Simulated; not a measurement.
HfOs, DFT, r2SCAN, all-electron LAPW, scalar-relativistic, run on 1 thread of Intel(R) Xeon(R) 6975P-C (Granite Rapids) on a shared host.

The cell is COD entry 1523505, as deposited and not checked against the literature; nothing was relaxed. The listed cell was then made from it by scaling, straining or moving an atom.

Command: `dft run input.yaml --threads 1 --pin off --max-ram 2048MiB --backend cpu --events-out ev --progress --plain --runs-dir out`

```yaml
crystal:
  lattice:
    - [3.281623309, 0.0, 0.0]
    - [0.0, 3.281623309, 0.0]
    - [0.0, 0.0, 3.281623309]
  atoms:
    - { symbol: Hf, position: [0.0, 0.0, 0.0] }
    - { symbol: Os, position: [0.5, 0.5, 0.5] }
kpoints:
  mp_grid: { grid: [10, 10, 10] }
scf:
  occupations: { method: fermi_dirac, width: 0.05 }
hamiltonian:
  xc: r2scan
  pseudopotentials: { kind: all_electron, lapw: { basis_error: 0.001 } }
output:
  forces: true
  stress: true
  eigenvalues: true
```

Problem. How large is the problem that the program sets up?

Solution. 56 irreducible k-points, 341 plane waves at Γ, 50 bands.

Problem. About how long does it take, and how much memory does it use?

Solution. 20 s of wall time for 11 SCF iterations, with a peak of 0.56 GiB. Times on shared machines scatter by tens of per cent.

Problem. And the same cell and mesh by frozen-core PAW, asked for forces, stress, eigenvalues, efg, on the same hardware?

Solution. 5.1 s, peak memory 0.54 GiB.
